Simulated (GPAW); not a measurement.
## PIr2 in GPAW: convergence with density grid spacing (A)

The system is PIr2.

```
CELL_PARAMETERS angstrom
0.00000 2.76750 2.76750
2.76750 0.00000 2.76750
2.76750 2.76750 0.00000
ATOMIC_POSITIONS crystal
Ir 0.75000 0.75000 0.75000
Ir 0.25000 0.25000 0.25000
P 0.00000 0.00000 0.00000
```

| Property | Result |
| --- | --- |
| Program | GPAW 26.7.0 |
| Task | convergence study |
| Functional | LDA |
| Potentials or basis | the program's PAW data sets (release 1.2.1) made for this functional |
| Cutoff | 600 eV |
| Basis | pw |
| Grid spacing | 0.24 Å |
| k mesh | 8 × 8 × 8 |
| Occupations | fermi-dirac, width 0.05 eV |
| Spin | no spin polarisation |

These are the settings of the first run; the series varies density grid spacing (A), with any setting tied to it.

Hardware: 1 thread of Intel(R) Xeon(R) Platinum 8488C (Sapphire Rapids), with other jobs on the host.

| density grid spacing (A) | energy less the tightest run, at zero smearing (meV/atom) | SCF cycles | CPU time (s) | peak memory (GiB) |
| --- | --- | --- | --- | --- |
| 0.24 | -0.02 | 9 | 14 | 0.17 |
| 0.2 | 0.01 | 9 | 12 | 0.17 |
| 0.17 | 0.00 | 9 | 19 | 0.18 |
| 0.15 | 0.00 | 9 | 29 | 0.2 |
| 0.13 | 0.00 | 9 | 25 | 0.24 |
| 0.11 | 0.00 | 9 | 42 | 0.28 |
| 0.09 | 0.00 | 9 | 85 | 0.42 |

Against the tightest run, the energy stays within 1 meV/atom from 0.24 on. The tightest run that finished is the yardstick and may itself not be fully converged.

The run has no spin-orbit coupling, so splittings on Ir are missing.
